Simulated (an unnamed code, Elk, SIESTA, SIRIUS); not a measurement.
**CdSe: programs and potentials compared**

```
CELL_PARAMETERS angstrom
0.00000 3.07027 3.07027
3.07027 0.00000 3.07027
3.07027 3.07027 0.00000
ATOMIC_POSITIONS crystal
Cd 0.00000 0.00000 0.00000
Se 0.25000 0.25000 0.25000
```

The cell is a database's computed one, not the measured one.

Alike in all runs: task equation of state; functional PBEsol; k mesh 8 × 8 × 8; occupations fermi-dirac, width 0.05 eV; no spin polarisation; no spin-orbit coupling.

| program and potentials | plane-wave cutoff (eV) | notes | equilibrium volume (Å³/atom) | bulk modulus (GPa) |
| --- | --- | --- | --- | --- |
| SIESTA, files PseudoDojo sr-pbesol-0.4.1-standard, DZP (energy shift 0.003 Ry; two zetas on semicore shells) | - | atomic basis; noisy fit | 28.23 | 54.5 |
| Elk, all-electron APW+lo, large basis | - | - | 28.13 | 52.2 |
| unnamed code, all-electron LAPW, scalar-relativistic | - | - | 28.13 | 52.1 |
| SIRIUS, all-electron FP-LAPW, apw+lo standard | - | - | 28.10 | 51.2 |

The equilibrium volume spans 28.10 (SIRIUS, all-electron FP-LAPW, apw+lo standard) to 28.23 Å³/atom (SIESTA, files PseudoDojo sr-pbesol-0.4.1-standard, DZP (energy shift 0.003 Ry; two zetas on semicore shells)), with all-electron results at 28.10 to 28.13. The bulk modulus spans 51.2 (SIRIUS, all-electron FP-LAPW, apw+lo standard) to 54.5 GPa (SIESTA, files PseudoDojo sr-pbesol-0.4.1-standard, DZP (energy shift 0.003 Ry; two zetas on semicore shells)), with all-electron results at 51.2 to 52.2. The bulk modulus of SIESTA, files PseudoDojo sr-pbesol-0.4.1-standard, DZP (energy shift 0.003 Ry; two zetas on semicore shells) lies far from the others; the cause wasn't traced. Rows in atomic bases carry the error of their basis and grid, which can be large.

Differences between rows come from potentials, basis sets and numerical settings, since the functional is the same but for its coding. Runs on potential files found faulty are left out.

Wall times with 2 atoms in the input: PBEsol equation of state in the unnamed code, 55 s on one thread. The hosts were shared, and the unnamed code was a development build.
